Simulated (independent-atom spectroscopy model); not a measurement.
# K₂NaAlH₆: microprobe k-ratios

Material: K₂NaAlH₆, density 1.723 g/cm³ (from a DFT-relaxed cell). Simulated microprobe data: single-scattering Monte Carlo (8000 tracks, Dirac elastic cross sections, Joy-Luo stopping), k-ratios against notional pure-element standards, absorption on the way out, no fluorescence or Coster-Kronig feeding. H to Be give no line.

Beam 25 keV at normal incidence, take-off angle 52.5°.

```
 line  mass share (%)  k-ratio  k / mass fraction  escaping fraction  mean depth (nm)
 K Kα            58.3    0.502               0.86               0.87             2400
Na Kα            17.1   0.0785               0.46               0.34             2600
Al Kα            20.1    0.116               0.58               0.49             2500
```

Run: 1.2 s of CPU time on 1 thread of Intel(R) Xeon(R) Processor @ 2.60GHz (shared host), peak memory 0.87 GiB. The time includes the standards where they had not yet been cached.
